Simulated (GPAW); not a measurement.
# Sn (Fd-3m) in GPAW: equation of state

Aim: energy against volume of Sn in PBE, for its equilibrium volume and stiffness.

Program: GPAW 26.7.0. These are calculated values, not measurements. Logs are shortened: lines on timing, memory, paths and dates and some standing lists are left out, and cuts for length are marked. The log counts tension as positive stress, the text compression.

## (1) The structure

The structure is cubic, space group Fd-3m (No. 227). The conventional cell has a = 6.467 Å, b = 6.467 Å, c = 6.467 Å, α = 90.00°, β = 90.00°, γ = 90.00°. Around Sn (site symmetry -43m) lie 4 Sn at 2.80 Å.

This isn't the form of Sn at room conditions, which is tetragonal (white tin).

## (2) Equation of state, PBE

Contents of run.py:

```python
from ase.eos import EquationOfState
from ase.io import Trajectory, read
from ase.units import GPa
from gpaw import GPAW, PW

atoms = read('POSCAR')

traj = Trajectory('eos.traj', 'w')
volumes, energies = [], []
for x in [0.94, 0.96, 0.98, 1.0, 1.02, 1.04, 1.06]:
    a = atoms.copy()
    a.set_cell(atoms.cell * x**(1 / 3), scale_atoms=True)
    calc = GPAW(mode=PW(600),
                xc='PBE',
                kpts={'size': (7, 7, 7), 'gamma': True},
                occupations={'name': 'fermi-dirac', 'width': 0.05},
                nbands=24,
                convergence={'density': 1e-05, 'energy': 1e-05},
                maxiter=150,
                txt=f'eos-{x:.2f}.txt')
    a.calc = calc
    energies.append(a.get_potential_energy(force_consistent=True))
    volumes.append(a.get_volume())
    p = -a.get_stress()[:3].mean() / GPa
    calc.write(f'eos-{x:.2f}.gpw')
    traj.write(a)
    print(f'{x:.2f} {volumes[-1]:10.4f} A^3 {energies[-1]:14.6f} eV {p:9.3f} GPa', flush=True)

v0, e0, B = EquationOfState(volumes, energies, eos='birchmurnaghan').fit()
print(f'V0 = {v0:.4f} A^3, E0 = {e0:.6f} eV, B0 = {B / GPa:.2f} GPa')
```

Contents of POSCAR:

```
Sn
1.0
    0.0000000000      3.2333428000      3.2333428000
    3.2333428000      0.0000000000      3.2333428000
    3.2333428000      3.2333428000      0.0000000000
Sn
2
Direct
    0.7500000000      0.7500000000      0.7500000000
    0.5000000000      0.5000000000      0.5000000000
```

Potentials or basis: GPAW PAW data sets (gpaw-data 1.2.1), pw.

Launch:

```bash
OMP_NUM_THREADS=1 python run.py
```

Output:

```text
__  _  _
 | _ |_)|_||  |
 |__||  | ||/\| - 26.7.0

Input parameters:
  mode=PW(ecut=600.0),
  convergence={'density': 1e-05, 'energy': 1e-05},
  kpts=MonkhorstPack(size=(7, 7, 7), gamma=True),
  maxiter=150,
  nbands=24,
  occupations=Occupations(name='fermi-dirac', width=0.05),
  xc=XC(name='PBE')

Diagonalizing LCAO Hamiltonian
Converting LCAO to pw mode

            Sn

       Sn

Atoms  # Å, Bohr magnetons
|   | symbol |        x |        y |        z |    initial magnetic moments |
|---|--------|----------|----------|----------|-----------------------------|
| 0 |     Sn | 4.751007 | 4.751007 | 4.751007 | ( 0.0000,  0.0000,  0.0000) |
| 1 |     Sn | 3.167338 | 3.167338 | 3.167338 | ( 0.0000,  0.0000,  0.0000) |

Unit cell  # Å
| periodic |        x |        y |        z |  lengths |    angles |
|----------|----------|----------|----------|----------|-----------|
|      yes | 0.000000 | 3.167338 | 3.167338 | 4.479292 | 60.000000 |
|      yes | 3.167338 | 0.000000 | 3.167338 | 4.479292 | 60.000000 |
|      yes | 3.167338 | 3.167338 | 0.000000 | 4.479292 | 60.000000 |

Number of symmetries: 24
Symmetry operations  # r_c * U_cc + t_c -> r_c
|    | kind |            matrix            |
|----|------|------------------------------|
|  0 |  E   |  1, 0, 0,  0, 1, 0,  0, 0, 1 |
|  1 |  σ   |  1, 0, 0,  0, 0, 1,  0, 1, 0 |
|  2 |  σ   |  1, 0,-1,  0, 1,-1,  0, 0,-1 |
|  3 |  C3  |  1, 0,-1,  0, 0,-1,  0, 1,-1 |
|  4 |  C3  |  1,-1, 0,  0,-1, 1,  0,-1, 0 |
|  5 |  σ   |  1,-1, 0,  0,-1, 0,  0,-1, 1 |
|  6 |  σ   |  0, 1, 0,  1, 0, 0,  0, 0, 1 |
|  7 |  C3  |  0, 1, 0,  0, 0, 1,  1, 0, 0 |
|  8 |  C2  |  0, 1,-1,  1, 0,-1,  0, 0,-1 |
|  9 |  S4  |  0, 1,-1,  0, 0,-1,  1, 0,-1 |
| 10 |  C3  |  0, 0, 1,  1, 0, 0,  0, 1, 0 |
| 11 |  σ   |  0, 0, 1,  0, 1, 0,  1, 0, 0 |
| 12 |  S4  |  0, 0,-1,  1, 0,-1,  0, 1,-1 |
| 13 |  C3  |  0, 0,-1,  0, 1,-1,  1, 0,-1 |
| 14 |  S4  |  0,-1, 1,  1,-1, 0,  0,-1, 0 |
| 15 |  C2  |  0,-1, 1,  0,-1, 0,  1,-1, 0 |
| 16 |  C3  |  0,-1, 0,  1,-1, 0,  0,-1, 1 |
| 17 |  S4  |  0,-1, 0,  0,-1, 1,  1,-1, 0 |
| 18 |  S4  | -1, 1, 0, -1, 0, 1, -1, 0, 0 |
| 19 |  C3  | -1, 1, 0, -1, 0, 0, -1, 0, 1 |
| 20 |  C3  | -1, 0, 1, -1, 1, 0, -1, 0, 0 |
| 21 |  S4  | -1, 0, 1, -1, 0, 0, -1, 1, 0 |
| 22 |  σ   | -1, 0, 0, -1, 1, 0, -1, 0, 1 |
| 23 |  C2  | -1, 0, 0, -1, 0, 1, -1, 1, 0 |

BZ-sampling:
  Number of BZ points: 343
  Number of IBZ points: 20

  Monkhorst-Pack size: [7, 7, 7]
  Monkhorst-Pack shift: [0, 0, 0]

K-points  # in reciprocal-cell coordinates
|     |                                coordinates |     weight |
|-----|--------------------------------------------|------------|
|   0 | (  0.00000000,   0.00000000,   0.00000000) | 0.00291545 |
|   1 | (  0.14285714,   0.14285714,   0.00000000) | 0.01749271 |
|   2 | (  0.14285714,   0.14285714,   0.14285714) | 0.02332362 |
|   3 | (  0.28571429,   0.14285714,   0.14285714) | 0.03498542 |
|   4 | (  0.28571429,   0.28571429,   0.00000000) | 0.01749271 |
|   5 | (  0.28571429,   0.28571429,   0.14285714) | 0.06997085 |
|   6 | (  0.28571429,   0.28571429,   0.28571429) | 0.02332362 |
|   7 | (  0.42857143,  -0.28571429,  -0.28571429) | 0.03498542 |
|   8 | (  0.42857143,   0.28571429,  -0.42857143) | 0.13994169 |
|   9 | (  0.42857143,   0.28571429,  -0.28571429) | 0.06997085 |
| ... |                                            |            |
|  19 | (  0.42857143,   0.42857143,   0.42857143) | 0.02332362 |

Plane wave coefficients: 2137
Cutoff: 600.0 eV

Spin-components: 1 (collinear spins)
Bands:           24
Projectors:      12
Spin-degeneracy: 2
Datatype:        complex128

Density:
  Valence electrons: 28.0
  Components: 1
  Grid points: [27 27 27]
  Charge: 0.0  # |e|

Potential:
  Grid points: [27 27 27]

species:
  Sn:
    name:    Tin
    Z:       50.0
    valence: 14
    core:    36
    charge:  0.0  # [|e|]
    compensation charges:
      type: gauss
      rc: 0.38  # [Å]
      lmax: 2
    cutoffs:
      filter: 2.23  # [Å]
      core: 2.35  # [Å]
    projectors
    | kind |    occ | energy [eV] | rcut [Å] |
    |------|--------|-------------|----------|
    |   5s |  2.000 |     -10.538 |    1.201 |
    |   5p |  2.000 |      -3.696 |    1.270 |
    |   4d | 10.000 |     -25.845 |    1.185 |
    |    s |        |      16.674 |    1.201 |
    |    p |        |      23.515 |    1.270 |
    |    d |        |       1.367 |    1.185 |

    Using partial waves for Sn as LCAO basis

Reference energy: -336021.386614  # eV

eigensolver:
  PPCG
  Converge bands: occupied
  niter=2

density mixing:
  MSR1-Mixer
  Pratt-step length: 0.05
  Maximum mixing coefficient: 0.75
  Old densities: 10
  SVD Regularization: 0.005
  Good broyden scale: 1.0
  Trust region scale: 1.0
  Backstep threshold: 4.0
  History deletion threshold: 6.0
  Fourier metric: weight=20.0, sigma=0.015

occupation numbers:
  Fermi-Dirac:
    width: 0.0500  # eV

poisson solver:
  ecut: 4800.0  # eV

xc functional:
[... 9 lines left out ...]
|iter     | |      energy | eigst |  dens |
|---------|-|-------------|-------|-------|
|iter:   1| |   -7.950821 | +0.05 |       |
|iter:   2| |   -7.952602 | -2.28 | -1.43 |
|iter:   3| |   -7.916811 | -2.49 | -1.46 |
|iter:   4| |   -7.920848 | -3.07 | -1.97 |
|iter:   5| |   -7.921867 | -4.04 | -2.63 |
|iter:   6| |   -7.921893 | -5.56 | -3.64 |
|iter:   7| |   -7.921894c| -6.59 | -4.36 |
|iter:   8| |   -7.921894c| -8.25c| -4.66 |
|iter:   9| |   -7.921894c| -8.12c| -5.40c|

Converged in 9 steps
Energy contributions relative to reference atoms: (reference = -336021.386614)

Energy contributions:
  Kinetic:          16.723738
  Coulomb:         -14.610635
  Zero:              0.035076
  External:          0.000000
  Xc:              -10.069399
  Entropy:          -0.001349
  Spinorbit:         0.000000
  ----------------------------
  Free energy:      -7.922569
  Extrapolated:     -7.921894

dipole moment: (4.568589, 4.568589, 4.568589)  # |e|*Ang

Fermi level: 5.776
Eigenvalues  # (at kpt = [0.000, 0.000, 0.000])
| band index |      eig [eV] | occ [0-2] |
|------------|---------------|-----------|
|          0 |       -16.132 |     2.000 |
|        ... |               |           |
|          4 |       -16.066 |     2.000 |
|          5 |       -15.689 |     2.000 |
|          6 |       -15.689 |     2.000 |
|          7 |       -15.689 |     2.000 |
|          8 |       -15.674 |     2.000 |
|          9 |       -15.674 |     2.000 |
|         10 |        -5.390 |     2.000 |
|         11 |         5.608 |     1.932 |
|         12 |         5.784 |     0.913 |
|         13 |         5.784 |     0.913 |
|         14 |         5.784 |     0.913 |
|         15 |         7.863 |     0.000 |
|         16 |         7.863 |     0.000 |
|         17 |         7.863 |     0.000 |
|         18 |        10.790 |     0.000 |
|         19 |        13.828 |     0.000 |
|        ... |               |           |
|         23 |        14.085 |     0.000 |

No gap
No difference between direct/indirect transitions

Stress tensor  # eV/Ang^3
|         x |         y |         z |
|-----------|-----------|-----------|
| -0.045402 |  0.000000 |  0.000000 |
|  0.000000 | -0.045402 |  0.000000 |
|  0.000000 |  0.000000 | -0.045402 |

# Writing to eos-0.94.gpw (mode='')
```

Run time: 90 s. Hardware: 1 thread of Intel Xeon 6975P-C (Granite Rapids), shared host; peak memory 0.32 GiB.

Results:

| Quantity | Value |
| --- | --- |
| Equilibrium volume | 36.63 Å³/atom (rough: see the caveat) |
| Bulk modulus | 36 GPa (rough) |

Energy against volume, from the lowest point:
| volume (Å³/atom) | energy (meV/atom) |
| --- | --- |
| 31.775 | 94.22 |
| 32.451 | 66.43 |
| 33.127 | 44.17 |
| 33.803 | 26.89 |
| 34.479 | 14.08 |
| 35.155 | 5.25 |
| 35.831 | 0.00 |

Caveat: the minimum lies near or beyond the end of the volumes run.
